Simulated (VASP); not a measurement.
Write the native input for VASP 6.6.1 that does the following.

* Task: density of states
* Functional: HSE06
* Dispersion: TS
* Potentials or basis: VASP PAW PBE potentials, release 64 (Ti_sv, S)
* Cutoff: 520 eV
* k mesh: 5 × 5 × 3
* Occupations: tetrahedron
* Spin: no spin polarisation
* Grid for exact exchange (PRECFOCK): Fast
* Screening parameter: 0.2 1/A
* Further INCAR settings: LASPH = False; ALGO = Normal; EDIFF = 1e-06

TiS2:

```
Ti S
1.0
     3.41200    0.00000    0.00000
    -1.70600    2.95488    0.00000
     0.00000    0.00000    5.69500
Ti S
1 2
Direct
  0.00000 0.00000 0.00000
  0.66667 0.33333 0.75000
  0.33333 0.66667 0.25000
```

These files were run (other wordings do the same):

POSCAR

```
TiS2
3.412
    1.000000000000      0.000000000000      0.000000000000
   -0.500000000000      0.866025403781      0.000000000000
    0.000000000000      0.000000000000      1.669109026964
Ti S
1 2
Direct
    0.0000000000      0.0000000000      0.0000000000
    0.6666666667      0.3333333333      0.7500000000
    0.3333333333      0.6666666667      0.2500000000
```

INCAR.step1

```
SYSTEM = TiS2
PREC = Accurate ; ENCUT = 520
EDIFF = 1E-5 ; ISMEAR = 0
SIGMA = 0.05 ; LREAL = .False.
LASPH = .False. ; NELM = 80
ALGO = Normal ; ISIF = 2
LWAVE = .True. ; LCHARG = .False.
LMAXMIX = 4 ; GGA = PE
```

INCAR.step2

```
SYSTEM = TiS2
PREC = Accurate ; ENCUT = 520
EDIFF = 1E-6 ; ISMEAR = -5
SIGMA = 0.05 ; LREAL = .False.
LASPH = .False. ; NELM = 80
ALGO = Normal ; ISIF = 2
LWAVE = .False. ; LCHARG = .False.
LMAXMIX = 4 ; GGA = PE
LHFCALC = .True. ; HFSCREEN = 0.2
PRECFOCK = Fast ; IVDW = 2
LORBIT = 10 ; ISTART = 1
NEDOS = 2001
```

KPOINTS

```
regular mesh
0
Gamma
  5 5 3
  0 0 0
```

Potentials or basis: VASP PAW PBE potentials, release 64 (Ti_sv, S).

Launch:

```sh
$ cat potpaw_PBE.64/Ti_sv/POTCAR potpaw_PBE.64/S/POTCAR > POTCAR
$ cp INCAR.step1 INCAR
$ mpirun -np 1 vasp_std > vasp.out
$ cp INCAR.step2 INCAR
$ mpirun -np 1 vasp_std > vasp.out
```

It gave:

The pressure is -3.5 GPa. The largest force is 0.486 eV/Å, the band gap on the k mesh is 0.65 eV, indirect (least direct gap 1.15 eV) and the valence electrons inside the program's atomic spheres are Ti 10.06; S 3.75. The hirshfeld charges are Ti +0.48; S -0.24 e and the dispersion energy per atom is -0.253 eV.

Caveat: the k mesh is coarse (spacing up to 0.43 Å⁻¹), so the values aren't converged, least of all with exact exchange; the PAW data sets were made with another functional, which shifts forces and pressure a little; an odd mesh through Γ misses points on the zone boundary, where band edges often lie.

Run time: 4.4 min on 1 thread of Intel(R) Xeon(R) Platinum 8559C (Emerald Rapids) (shared host), peak memory 0.27 GiB.
